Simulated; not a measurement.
**ScPd3: response to equal strain of all cell vectors**

One table from this session's results is given with a row withheld; the runs are named, their logs left out.

Computed with an electronic-structure code (DFT PBEsol, scalar-relativistic, plane waves, PAW, unless a step's input says otherwise).

2 further runs of the same task are left out: 2 set aside as unsound or not needed.

### The system as given

It takes space group Pm-3m (No. 221, cubic). The conventional cell has a = 3.943 Å, b = 3.943 Å, c = 3.943 Å, α = 90.00°, β = 90.00°, γ = 90.00°. Sc (site symmetry m-3m) has 12 Pd at 2.79 Å in its first shell of neighbours. Around Pd (site symmetry 4/mmm) lie 4 Sc at 2.79 Å and 8 Pd at 2.79 Å.

Coordinates:

```xyz
4
Lattice="3.9429 0.0000 0.0000 0.0000 3.9429 0.0000 0.0000 0.0000 3.9429" Properties=species:S:1:pos:R:3 pbc="T T T"
Sc    0.0000    0.0000    0.0000
Pd    0.0000    1.9714    1.9714
Pd    1.9714    0.0000    1.9714
Pd    1.9714    1.9714    0.0000
```

This cell was relaxed beforehand with the same method: volume 15.32 Å³/atom, gap on the mesh none (metal).

Set-up of the first run:

Contents of input.yaml:

```yaml
crystal:
  lattice:
    - [3.9428837577, 0.0, 0.0]
    - [0.0, 3.9428837577, 0.0]
    - [0.0, 0.0, 3.9428837577]
  atoms:
    - { symbol: Sc, position: [0.0, 0.0, 0.0] }
    - { symbol: Pd, position: [0.0, 0.5, 0.5] }
    - { symbol: Pd, position: [0.5, 0.0, 0.5] }
    - { symbol: Pd, position: [0.5, 0.5, 0.0] }
basis:
  ecutwfc: 420
kpoints:
  mp_grid: { grid: [14, 14, 14] }
hamiltonian:
  xc: pbesol
scf:
  occupations: { method: gaussian, width: 0.1 }
output:
  forces: true
  stress: true
  eigenvalues: true
```

Run with:

```
> dft run input.yaml --threads 1 --pin off --max-ram 2560MiB --backend cpu --events-out ev --progress --plain --runs-dir out
```

Steps of the session up to this table: Reference cell for the strains; At -2.0 %; At +2.0 %; At -4.0 %; Strain +4.0 %; Strain -6.0 %; Strain +6.0 %.

One table of the session follows, with a row left open; its other results are not shown here.

It belongs to the step «Energy and stress against strain (a metal throughout)». Lengths are those of the vectors of the cell that was run; stresses in GPa:

```
strain (%)  ΔE (meV/atom)  a (Å)  b (Å)  c (Å)
      -6.0          329.7  3.706  3.706  3.706
      -4.0              ?      ?      ?      ?
      -2.0           30.6  3.864  3.864  3.864
      +0.0            0.0  3.943  3.943  3.943
      +2.0           27.4  4.022  4.022  4.022
      +4.0          100.4  4.101  4.101  4.101
      +6.0          208.7  4.179  4.179  4.179
```

Estimate the missing values for strain (%) = -4.0.

Worked estimate for «ΔE (meV/atom)». A straight line through the neighbours (-6.0, 329.7) and (-2.0, 30.6) gives 329.7 + (30.6 − 329.7) × (-4.0 + 6.0) / (-2.0 + 6.0) = 180.2; a parabola fitted to 3 rows on both sides gives 140.5.

**Answer.** ΔE (meV/atom): 134.4; a (Å): 3.785; b (Å): 3.785; c (Å): 3.785. In «ΔE (meV/atom)» the line misses by +45.8 and the parabola by +6.1.

ΔE is over the unstrained cell. Stress in GPa, positive in compression, on the Cartesian axes of the input. 

Wall times with 4 atoms in the input: PBEsol single point (7 runs), 6.3 to 8 s each on one thread of Intel Xeon Platinum 8488C (Sapphire Rapids); PBEsol cell relaxation, 41 s on one thread of Arm Neoverse V1. This isn't a like-for-like benchmark. The hosts were shared with other jobs. The program was a development build.
